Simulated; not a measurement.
# P2W (Cmc2_1): settings compared, part 2 of 2

## (3) Relaxation of cell and atoms, r2SCAN

Contents of input.yaml:

```yaml
crystal:
  lattice:
    - [1.58245, -5.57995, 0.0]
    - [1.58245, 5.57995, 0.0]
    - [0.0, 0.0, 4.9732]
  atoms:
    - { symbol: W, position: [0.09314, 0.90686, 0.5] }
    - { symbol: W, position: [0.90686, 0.09314, 0.0] }
    - { symbol: P, position: [0.298, 0.702, 0.3003] }
    - { symbol: P, position: [0.702, 0.298, 0.8003] }
    - { symbol: P, position: [0.4299, 0.5701, 0.6167] }
    - { symbol: P, position: [0.5701, 0.4299, 0.1167] }
hamiltonian:
  xc: r2scan
  pseudopotentials: { kind: paw }
kpoints:
  mp_grid: { grid: [9, 9, 6] }
scf:
  occupations: { method: fermi_dirac, width: 0.05 }
output:
  forces: true
  stress: true
  eigenvalues: true
relax:
  f_tol: 0.01
  max_steps: 40
  cell: { stress_tol: 0.05 }
```

Potentials or basis: built-in PAW.

Run with:

```console
$ dft run input.yaml --threads 2 --pin off --max-ram 5632MiB --backend cpu --events-out ev --progress --plain --runs-dir out
```

Log:

```text
Warning: RAYON_NUM_THREADS=2 ignored (pool sized by the plan → 2); use --threads N
Engine: dft, aarch64-unknown-linux-gnu
Pseudopotentials: kind: paw
Pseudopotential: W, paw, valence charge 14, recommended cutoff 500 eV (meta_gga), W.paw
Pseudopotential: P, paw, valence charge 5, recommended cutoff 500 eV (meta_gga), P.paw
Functional definition: r2SCAN
  parameter k0 = 0.174
  parameter k1 = 0.065
  parameter a1 = 4.9479
  exchange = r2scan_x(k0 = k0, k1 = k1, a1 = a1)
  correlation = r2scan_c
Crystal: 6 atoms, lattice volume = 87.827 Å³
Basis set: ecut = 500 eV, 2207 PW (Γ), exchange–correlation on 180×180×160 points (64 copies of the dense FFT grid, shifted against one another)
Bands: 30, of which v1, the nominal top of the filled ones, is band 24 counted from 1 (23 counted from 0)
Symmetry: 4 space group operations
Space group: Cmc21 (ITA 36), of the structure as read, at distance tolerance 4.4e-5 Å
k-points: 100 of 486 (time reversal used)
Non-local potential: W, projectors of the file, l = 0: 3, l = 1: 2, l = 2: 2, l = 3: 1
Non-local potential: P, projectors of the file, l = 0: 2, l = 1: 2, l = 2: 2
PAW form: soft (Blöchl's): semilocal exchange-correlation on the pseudo side does not see the compensation charge
PAW frozen core: W, regenerated for the run's functional (the file was generated under x = pbe(κ = 0.804, μ = 0.2195149727645171), c = pbe(β = 0.06672455060314922))
PAW frozen core: P, regenerated for the run's functional (the file was generated under x = pbe(κ = 0.804, μ = 0.2195149727645171), c = pbe(β = 0.06672455060314922))
PAW one-centre angular grid: W, 590 points (default); XC on 160 Gauss nodes
PAW one-centre angular grid: P, 302 points (default); XC on 160 Gauss nodes
Initial density: superposition of atomic densities (neutral atoms: chi_scale 0, normalization atom), corrected by the library's trained network
Initial wavefunctions: pseudopotential atomic-orbital guess
Functional: x = r2scan, c = r2scan; τ floored in thin density (d = 2e-4 eV/Å³)
SCF iter   1: F=—  HF=-23833.557191 eV  |F-HF|=—  |Δ(HF+E_count)|=         —  Δρ=1.16e-2  dr2=1.55e-1  dr2_τ=1.71e-1  ethr=1.77e-3  ⟨swp⟩=6.6  Hψ=15021  notcnv=0
preconditioner: auto → Kerker (q_TF=auto, 2.467 Å⁻¹)  [metal: Δε(μ)=0.061 eV  Ē_g=8.449 eV  σ=0.050 eV  W_gap=0.30  n_scr=22 (ndim 8)  ℏωp=22.4 eV  f_vac=0.000  D(μ)=0.91/eV (n_scr^D=4)]
[... 77 lines left out ...]
  E_nonlocal   = 134.296167
  E_hartree    = 801.384148
  E_xc         = -738.038152
  E_vxc        = -789.891041  (∫ρ·V_xc dr)
  E_paw        = -19490.254984  (= ΣΔE_a)
  E_vpaw       = -299.146637  (= ΣTr[D̂ρ^β])
  E_aug_tail   = -0.000090  (compensation charges beyond the density's cutoff)
  E_vtau       = 39.233992  (kinetic-family band-sum trace: ∫τ·v_τ [+ j·A + Jᵃ·Aᵃ] dr)
  E_ewald      = -3612.625189
  E_core_change = -1.539266  (= ΣΔE_core)
  E_smearing   = -0.007500  (= −TS)
  E_closure    = 0.000000  (closes the sum)
  Σ components = -23833.698798   (vs F -23833.698798, Δ=0.00e0)
--- Forces (eV/Å), atoms counted from 1 ---
  atom   1  W      0.00000000    -0.00115248    -0.00178529
  atom   2  W      0.00000000     0.00115248    -0.00178529
  atom   3  P      0.00000000     0.00023426     0.00024742
  atom   4  P     -0.00000000    -0.00023426     0.00024742
  atom   5  P      0.00000000     0.00028427     0.00153576
  atom   6  P     -0.00000000    -0.00028427     0.00153576
  max |Σ_I F_I| component: 4.22e-6 eV/Å
--- Stress (GPa, compression-positive) ---
       -0.008582       0.000000      -0.000000
        0.000000       0.005853       0.000000
       -0.000000       0.000000       0.006357
  P = ⅓ Tr σ = 0.0012 GPa (0.012 kbar)
--- Band table (eV; the first three rows and the last of 100) ---
  k-point 0: bands = ["-60.6974", "-60.6904", "-24.4293", "-24.4103", "-24.3942", "-24.3391", "-24.2802", "-24.2609", "-0.7561", "2.1118", "4.4272", "5.1432", "7.4494", "8.4804", "9.5748", "10.2305", "11.0146", "12.4381", "12.4993", "12.5901", "12.9135", "13.6556", "14.0997", "14.1872", "15.6059", "16.5501", "16.6838", "17.4161", "18.1421", "19.5965"]
  k-point 1: bands = ["-60.6969", "-60.6909", "-24.4280", "-24.4115", "-24.3927", "-24.3463", "-24.2758", "-24.2604", "-0.5807", "2.0115", "4.4581", "4.6190", "7.8431", "8.5864", "8.6255", "11.0497", "11.3827", "12.0322", "12.2281", "12.6944", "13.5056", "13.6925", "14.0480", "14.5352", "15.7358", "16.6696", "16.6809", "17.7150", "17.9797", "19.3797"]
  k-point 2: bands = ["-60.6957", "-60.6922", "-24.4245", "-24.4150", "-24.3873", "-24.3616", "-24.2678", "-24.2601", "-0.0744", "1.5156", "4.2339", "4.4842", "7.4292", "7.5960", "10.0103", "11.5390", "11.6976", "11.8329", "11.9364", "12.7463", "13.8224", "14.0605", "14.3387", "15.0157", "16.0094", "16.5408", "16.9427", "17.6000", "18.4174", "19.3637"]
  k-point 99: bands = ["-60.6939", "-60.6939", "-24.4197", "-24.4197", "-24.3812", "-24.3812", "-24.2577", "-24.2577", "1.2460", "1.2460", "2.8954", "2.8954", "9.2340", "9.2340", "10.6417", "10.6417", "11.9389", "11.9389", "12.0448", "12.0448", "13.4509", "13.4509", "14.0379", "14.0379", "16.3398", "16.3398", "18.0416", "18.0416", "18.5384", "18.5384"]
--- Relaxed structure (5 steps of the walk, 4 accepted, 1 SCFs on fresh bases) ---
  F+E_penalty+E_count = -23833.69879764 eV   max|allowed force component| = 1.785e-3 eV/Å   (the final SCF, on the basis selected at the relaxed cell)
  cell:  # Å, volume = 88.6997 Å³
    - [1.5920141110982828, -5.5873684891535715, 2.2623723729842287e-18]
    - [1.5920141110982828, 5.5873684891535715, 2.2623723729842287e-18]
    - [7.110006815586696e-18, 5.386926016656071e-35, 4.985836825626899]
  atoms:
    - { symbol: W, position: [0.09344355970603574, 0.9065564402939641, 0.4991386880316157] }
    - { symbol: W, position: [0.9065564402939641, 0.09344355970603574, -0.0008613119683842421] }
    - { symbol: P, position: [0.29931305400314157, 0.7006869459968583, 0.3003739283597033] }
    - { symbol: P, position: [0.7006869459968583, 0.29931305400314157, 0.8003739283597033] }
    - { symbol: P, position: [0.43078606638646433, 0.5692139336135359, 0.6174873836086808] }
    - { symbol: P, position: [0.5692139336135359, 0.43078606638646433, 0.11748738360868091] }
```

Run time: 2.6 min. Hardware: 2 threads of Arm Neoverse V2, shared host; peak memory 0.81 GiB.

What came out:

| Property | Result |
| --- | --- |
| Free energy | -23833.6988 eV |
| Relaxed volume | 14.78 Å³/atom |
| Relaxed cell | a = 5.810 Å, b = 5.810 Å, c = 4.986 Å, α = 90.00°, β = 90.00°, γ = 148.19° |
| Space group after relaxing (to 0.05 Å) | Cmc2_1 (No. 36) |
| Energy gained by relaxing | 1.4 meV/atom |
| Ionic steps | 5 |
| Pressure after relaxing | 0.0 GPa |
| Band gap on the k mesh | none (metal or under the smearing width) |

Forces on the atoms (eV/Å):
```
W    0.000 -0.001 -0.002
W    0.000  0.001 -0.002
P    0.000  0.000  0.000
P    0.000  0.000  0.000
P    0.000  0.000  0.002
P    0.000  0.000  0.002
```

Step by step:
```csv
step,energy change (eV),largest force (eV/Å),volume (Å³)
1,0.0000,0.1474,87.83
2,-0.0082,0.0274,88.65
3,-0.0083,0.0184,88.68
4,-0.0083,0.0021,88.70
5,-0.0086,0.0021,88.70
```

Final structure:
```xyz
6
Lattice="1.5920 -5.5874 0.0000 1.5920 5.5874 0.0000 0.0000 0.0000 4.9858" Properties=species:S:1:pos:R:3 pbc="T T T"
W     1.5920    4.5432    2.4886
W     1.5920   -4.5432   -0.0043
P     1.5920    2.2426    1.4976
P     1.5920   -2.2426    3.9905
P     1.5920    0.7734    3.0787
P     1.5920   -0.7734    0.5858
```

Caveat: the plane-wave basis is chosen anew once the cell has moved, so the energies of steps on either side of that aren't comparable; the PAW data sets come from PBE, with cores solved anew for the run's functional, which leaves a small shift of forces and pressure.
